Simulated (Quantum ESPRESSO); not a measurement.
Crystal: TlBi2.

```
Bi Tl
1.0
     5.70866    0.00000    0.00000
    -2.85433    4.94385    0.00000
     0.00000    0.00000    3.39376
Bi Tl
2 1
Direct
  0.33333 0.66667 0.50000
  0.66667 0.33333 0.50000
  0.00000 0.00000 0.00000
```

The cell is a database's computed one.

```yaml
Program: Quantum ESPRESSO 7.5
Task: single point
Functional: PBEsol
Potentials_or_basis: PseudoDojo 0.4.1 SR PBEsol standard
Cutoff: 898 eV
Density_cutoff: 3592 eV
k_mesh: 6 × 6 × 8
Occupations: fermi-dirac, width 0.05 eV
Spin: no spin polarisation
```

On this cell: pressure -1.9 GPa; largest force under 0.003 eV/Å; band gap on the k mesh none (metal or under the smearing width).

The same run follows on a disturbed copy (atoms moved at random, drawn with an rms of 0.05 Å):

```
Bi Tl
1.0
     5.70866    0.00000    0.00000
    -2.85433    4.94385    0.00000
     0.00000    0.00000    3.39376
Bi Tl
2 1
Direct
  0.33263 0.66412 0.50011
  0.66855 0.33074 0.48753
  0.00068 0.00256 0.00350
```

**Question.** What does the disturbed cell give?

**Answer.** The energy (extrapolated to zero smearing) moves by +0.4 meV/atom; pressure -1.9 GPa; largest force 0.049 eV/Å; band gap on the k mesh none (metal or under the smearing width).

Forces in eV/Å, atoms in the order of the input:
```
Bi   0.024  0.016 -0.003
Bi  -0.043  0.016  0.019
Tl   0.019 -0.033 -0.016
```

Stress tensor (GPa, compression positive):
```
-1.85  0.05  0.00
 0.05 -1.84  0.00
 0.00  0.00 -1.98
```

Caveats: spin-orbit coupling is left out, which moves the levels of the heavy elements.

Timing: of two timed runs behind this (PBEsol single point; inputs of 3 atoms), the shorter took 49 s of wall time and the longer 2.5 min, on 2 MPI ranks of Arm Neoverse V2. Launch command of the longer: `OMP_NUM_THREADS=1 mpirun -n 2 pw.x -nk 2 -in pw.in > pw.out`. The hosts were shared with other jobs.
